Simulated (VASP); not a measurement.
SrC2:

```
CELL_PARAMETERS angstrom
-2.06159 2.06159 3.40286
2.06159 -2.06159 3.40286
2.06159 2.06159 -3.40286
ATOMIC_POSITIONS crystal
Sr 0.00000 0.00000 0.00000
C 0.40735 0.40735 0.00000
C 0.59265 0.59265 0.00000
```

- Program: VASP 6.6.1
- Task: relaxation of cell and atoms
- Functional: PBEsol
- Potentials or basis: VASP PAW PBE potentials, release 64 (Sr_sv, C)
- Cutoff: 600 eV
- k mesh: 10 × 10 × 10
- Occupations: gaussian, width 0.02 eV
- Spin: no spin polarisation

At the start: pressure -1.8 GPa; volume 19.28 Å³/atom.

Task: Where does the relaxation end?

Result: Over 17 steps the energy falls by 5.2 meV/atom and the volume is 18.50 Å³/atom (-4.1 %); space group I4/mmm (No. 139, to 0.05 Å).

Step by step:
```tsv
step	energy change (eV)	largest force (eV/Å)	pressure (GPa)	volume (Å³)
1	0.0000	0.1886	-1.79	57.85
2	-0.0125	0.5262	-1.05	56.07
3	-0.0125	0.5458	-1.04	56.02
4	-0.0133	0.4117	0.92	55.10
5	-0.0151	0.0328	0.03	55.51
6	-0.0151	0.0444	0.01	55.52
7	-0.0152	0.0287	-0.02	55.53
8	-0.0155	0.0182	-0.05	55.57
9	-0.0155	0.0403	-0.07	55.59
10	-0.0155	0.0946	-0.22	55.57
11	-0.0155	0.0099	-0.13	55.58
12	-0.0155	0.0014	-0.09	55.53
13	-0.0155	0.0235	0.09	55.38
14	-0.0156	0.0116	0.02	55.45
15	-0.0156	0.0097	0.01	55.46
16	-0.0156	0.0072	0.02	55.47
17	-0.0156	0.0028	-0.03	55.50
```

Final structure:
```xyz
3
Lattice="-2.0275 2.0275 3.3755 2.0275 -2.0275 3.3755 2.0275 2.0275 -3.3755" Properties=species:S:1:pos:R:3 pbc="T T T"
Sr    0.0000    0.0000    0.0000
C     0.0000    0.0000    2.7446
C     0.0000    0.0000    4.0064
```

Caveat: the PAW data sets were made with another functional, which shifts forces and pressure a little.

Timing: the PBEsol cell relaxation behind this (3 atoms in its input) took 7.6 min (wall time) on one MPI rank of Intel Xeon Platinum 8559C (Emerald Rapids). Command: `mpirun -np 1 vasp_std > vasp.out`. The host was shared with other jobs, which can slow a run.
